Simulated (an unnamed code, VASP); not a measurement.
As in VASP and in the unnamed code

The input INCAR:

```
PREC = Accurate ; ENCUT = 600
EDIFF = 1E-6 ; ISMEAR = 0
SIGMA = 0.1 ; LREAL = False
LASPH = True ; NELM = 60
ALGO = Normal ; ISIF = 3
LWAVE = False ; LCHARG = False
GGA = PS ; IBRION = 2
NSW = 100 ; EDIFFG = -0.005
```

The input KPOINTS:

```
Automatic mesh
0
Gamma
  16 16 16
```

POSCAR

```
As
1.0
    2.7036817444      0.0000000000      0.0000000000
    0.0000000000      2.7036817444      0.0000000000
    0.0000000000      0.0000000000      2.7036817444
As
1
Direct
    0.5000000000      0.5000000000      0.5000000000
```

Input for the unnamed code:

```yaml
crystal:
  lattice:
    - [2.7036817444, 0.0, 0.0]
    - [0.0, 2.7036817444, 0.0]
    - [0.0, 0.0, 2.7036817444]
  atoms:
    - { symbol: As, position: [0.5, 0.5, 0.5] }
basis:
  ecutwfc: 420
kpoints:
  mp_grid: { grid: [16, 16, 16] }
hamiltonian:
  xc: pbesol
scf:
  occupations: { method: gaussian, width: 0.1 }
output:
  forces: true
  stress: true
  eigenvalues: true
relax:
  adjacent_minimum: "off"
  f_tol: 0.005
  max_steps: 80
  cell: { stress_tol: 0.05 }
```

This isn't the form of As at room conditions, which is rhombohedral.

Alike in both runs: task relaxation of cell and atoms; functional PBEsol; k mesh 16 × 16 × 16; occupations gaussian, width 0.1 eV; no spin polarisation.

```csv
,VASP,unnamed code
version,VASP 6.6.1,unnamed code
potentials or method,"VASP PAW PBE potentials, release 64 (As)","scalar-relativistic, plane waves, PAW"
plane-wave cutoff (eV),600,420
valence electrons in the cell,5,15
```

```csv
,VASP,unnamed code,unnamed code less VASP
"gap on the k mesh at the Fermi level, each at its own relaxed structure (eV)",none,none,-
relaxed volume (Å³/atom),19.51,19.44,-0.066
relaxed cell length with the largest relative difference (Å),2.692,2.689,-0.0030
energy change over the relaxation (meV/atom),-1,-2,-0.6
```

A gap of «none» marks a metal or a gap that the smearing closes. The two sets of potentials don't hold the same shells in valence.

Caveats: the PAW data sets were made with another functional, which shifts forces and pressure a little (VASP).
